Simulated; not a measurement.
## Infrared modes and screening in Li2ZrN2 (P-3m1)

Perturbation theory with PBEsol on the PBEsol cell, ground state and force constants on a 9×9×4 mesh. Calculated for a static, non-magnetic cell.

Space group P-3m1 (No. 164), trigonal; a = 3.259 Å, c = 5.418 Å in the conventional setting, 9.96 Å³ an atom. Around Li lie 4 N at 2.07–2.14 Å; around Zr lie 6 N at 2.23 Å; around N lie 4 Li at 2.07–2.14 Å and 3 Zr at 2.23 Å.

```cif
data_structure
_symmetry_space_group_name_H-M 'P 1'
_symmetry_Int_Tables_number 1
_cell_length_a 3.2585
_cell_length_b 3.2585
_cell_length_c 5.4181
_cell_angle_alpha 90.000
_cell_angle_beta 90.000
_cell_angle_gamma 120.000
_cell_volume 49.82
loop_
_atom_site_label
_atom_site_type_symbol
_atom_site_fract_x
_atom_site_fract_y
_atom_site_fract_z
_atom_site_occupancy
Li1 Li 0.66667 0.33333 0.38257 1
Li2 Li 0.33333 0.66667 0.61743 1
Zr1 Zr 0.00000 0.00000 0.00000 1
N1 N 0.66667 0.33333 0.77745 1
N2 N 0.33333 0.66667 0.22255 1
```

Optical modes without the longitudinal term:
```json
{"ω (cm⁻¹)": "213", "degeneracy": "2", "IR intensity, summed over the level ((D/Å)²/amu)": "62.11"}
{"ω (cm⁻¹)": "417", "degeneracy": "2", "IR intensity, summed over the level ((D/Å)²/amu)": "0.00"}
{"ω (cm⁻¹)": "431", "degeneracy": "1", "IR intensity, summed over the level ((D/Å)²/amu)": "28.32"}
{"ω (cm⁻¹)": "449", "degeneracy": "2", "IR intensity, summed over the level ((D/Å)²/amu)": "59.37"}
{"ω (cm⁻¹)": "507", "degeneracy": "1", "IR intensity, summed over the level ((D/Å)²/amu)": "4.16"}
{"ω (cm⁻¹)": "522", "degeneracy": "1", "IR intensity, summed over the level ((D/Å)²/amu)": "0.00"}
{"ω (cm⁻¹)": "537", "degeneracy": "2", "IR intensity, summed over the level ((D/Å)²/amu)": "0.00"}
{"ω (cm⁻¹)": "627", "degeneracy": "1", "IR intensity, summed over the level ((D/Å)²/amu)": "0.00"}
```

The zone-centre optical frequencies run from 213 to 627 cm⁻¹, none imaginary (the rest of the zone wasn't tested). With the long-range field the highest mode reaches 671 cm⁻¹. The program warns that the force constants, and all that is formed from them, aren't settled on this k mesh. Of the real levels 4 are infrared active, the strongest at 213 cm⁻¹.

ε∞: 8.76 along x and y, 5.49 along z. With the ions relaxed, ε⁰ is 44.3 along x and y, 12.7 along z. Born charges, averaged over directions: Li +0.89, Zr +4.95, N -3.36 e.

For comparison, on the r2SCAN cell the mean ε∞ is 6.81 with r2SCAN (ground state on 9×9×4; least gap 2.12 eV in its run on 12×12×6 and the special points), 7.57 with PBE (ground state on 9×9×4; least gap 1.74 eV in its run on 12×12×6 and the special points).

Spin-orbit coupling is left out.

Timing: 8 timed runs behind this took 0.82 to 26 s of wall time each (median 4.2 s), on 4 threads of AMD EPYC 9R45 (Zen 5). Of these: PBE band structure (5 atoms), 0.82 s; r2SCAN single point (5 atoms), 1.5 s; PBE relaxation (5 atoms), 3.4 s; PBEsol relaxation (5 atoms), 3.7 s; r2SCAN relaxation (5 atoms), 4.6 s; PBEsol phonon run, 16 s. Launch command: `dft run input.yaml --threads 4 --pin off --max-ram 5529MiB --backend cpu --events-out ev --progress --plain --runs-dir out`. The times give a sense of scale, and aren't a controlled comparison. The hosts were shared, so the times are rough. The program was a development build.
